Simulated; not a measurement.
CHCl3 on the (111) surface of Ge, space group Fd-3m (No. 227) (top face towards +c; held atoms: 1, 2, 3, 4, 5, 6, 7, 8), one molecule per 56.3 Å². Starting structure (flat, lowest atom H over a hollow Ge-Ge site; the molecule's atoms stand last):

```yaml
crystal:
  lattice:
    - [8.06015, 0.00000, 0.00000]
    - [-4.03007, 6.98029, 0.00000]
    - [0.00000, 0.00000, 23.81528]
  atoms:
    - { symbol: Ge, position: [0.66667, 0.33333, 0.33592] }
    - { symbol: Ge, position: [0.66667, 0.83333, 0.33592] }
    - { symbol: Ge, position: [0.16667, 0.33333, 0.33592] }
    - { symbol: Ge, position: [0.16667, 0.83333, 0.33592] }
    - { symbol: Ge, position: [0.50000, 0.50000, 0.37046] }
    - { symbol: Ge, position: [0.50000, 0.00000, 0.37046] }
    - { symbol: Ge, position: [0.00000, 0.50000, 0.37046] }
    - { symbol: Ge, position: [0.00000, 0.00000, 0.37046] }
    - { symbol: Ge, position: [0.00000, 0.50000, 0.47930] }
    - { symbol: Ge, position: [0.00000, 0.00000, 0.47930] }
    - { symbol: Ge, position: [0.50000, 0.50000, 0.47930] }
    - { symbol: Ge, position: [0.50000, 0.00000, 0.47930] }
    - { symbol: Ge, position: [0.83333, 0.66667, 0.51201] }
    - { symbol: Ge, position: [0.83333, 0.16667, 0.51201] }
    - { symbol: Ge, position: [0.33333, 0.66667, 0.51201] }
    - { symbol: Ge, position: [0.33333, 0.16667, 0.51201] }
    - { symbol: Cl, position: [0.76021, 0.18856, 0.63555] }
    - { symbol: C, position: [0.66667, 0.33333, 0.61066] }
    - { symbol: Cl, position: [0.42836, 0.23980, 0.63555] }
    - { symbol: Cl, position: [0.81145, 0.57164, 0.63555] }
    - { symbol: H, position: [0.66667, 0.33333, 0.56408] }
```

These are results of DFT PBE+D3(BJ), scalar-relativistic, plane waves, PAW, not measurements. Plane waves to 420 eV, a k mesh through Γ of 3×3×1 on the computed 21-atom cell and Gaussian smearing (0.10 eV); no spin polarisation. A dipole correction removes the field between periodic images along c.

E_ads is per molecule, from the clean relaxed slab and the free relaxed molecule; negative means bound; no zero-point or thermal terms, forces under 0.04 eV/Å, and the free molecule is spin-polarised where open-shell. Heights count from the highest slab atom.

(1) How strongly does it adsorb?

(2) Does the molecule survive, and how close does it come to the surface?

(3) How do the dipole along +c and the top face's work function change?

Each end is the local minimum that its start leads to.

Answers

(1) -0.41 eV.

(2) It stays whole. Its lowest atom lies 1.78 Å over the highest slab atom; shortest contacts H–Ge 2.98 Å.

(3) The dipole changes by -0.129 e·Å a cell, the work function by +0.43 eV.

Wall-clock times, where recorded: PBE+D3(BJ) cell relaxation (2 atoms), 4.9 s; PBE+D3(BJ) single point (3 runs, 5 to 21 atoms), 2.6 to 11 s each; PBE+D3(BJ) relaxation (5 runs, 5 to 21 atoms), 18 s to 18 min each. They ran on 4 threads of various Arm Neoverse and Intel Xeon processors. Launch command of the longest: `dft run input.yaml --threads 4 --pin off --max-ram 12288MiB --backend cpu --events-out ev --progress --plain --runs-dir out`. The times give a sense of scale, and aren't a controlled comparison. The hosts were shared with other jobs. The program was a development build.
